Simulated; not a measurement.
KBr:

```
Br K
1.0
     4.04350    0.00000    0.00000
     0.00000    4.04350    0.00000
     0.00000    0.00000    4.04350
Br K
1 1
Cartesian
  2.0217 2.0217 2.0217
  0.0000 0.0000 0.0000
```

Measurements of this composition are mostly on another form, of space group No. 225.

| Quantity | Value |
| --- | --- |
| Program | unnamed code |
| Task | relaxation of cell and atoms |
| Functional | r2SCAN-PBE |
| Potentials or basis | all-electron LAPW, scalar-relativistic |
| Basis error allowed | 0.0005 eV/atom |
| k mesh | 7 × 7 × 7 |
| Occupations | gaussian, width 0.15 eV |
| Spin | no spin polarisation |

At the start: volume 33.06 Å³/atom.

Q: How do energy, volume and symmetry change on relaxing?

A: Over 5 steps the energy falls by 7.6 meV/atom and the volume is 30.95 Å³/atom (-6.4 %); space group Pm-3m (No. 221, to 0.05 Å).

The path:
```csv
step,energy change (eV),largest force (eV/Å),volume (Å³)
1,0.0000,0.0000,66.11
2,-0.0098,0.0000,64.34
3,-0.0151,0.0000,61.51
4,-0.0153,0.0000,61.90
5,-0.0153,0.0000,61.90
```

Final structure:
```
CELL_PARAMETERS angstrom
3.95571 0.00000 0.00000
0.00000 3.95571 0.00000
0.00000 0.00000 3.95571
ATOMIC_POSITIONS crystal
Br 0.50000 0.50000 0.50000
K 0.00000 0.00000 0.00000
```

Run time: the r2SCAN-PBE cell relaxation behind this (2 atoms in its input) took 12 s of wall time on one thread of Intel Xeon 6975P-C (Granite Rapids), with a peak memory of 0.37 GiB. The command was `dft run input.yaml --threads 1 --pin off --max-ram 2560MiB --backend cpu --events-out ev --progress --plain --runs-dir out`. The host was shared, so the time is rough. The program was a development build.
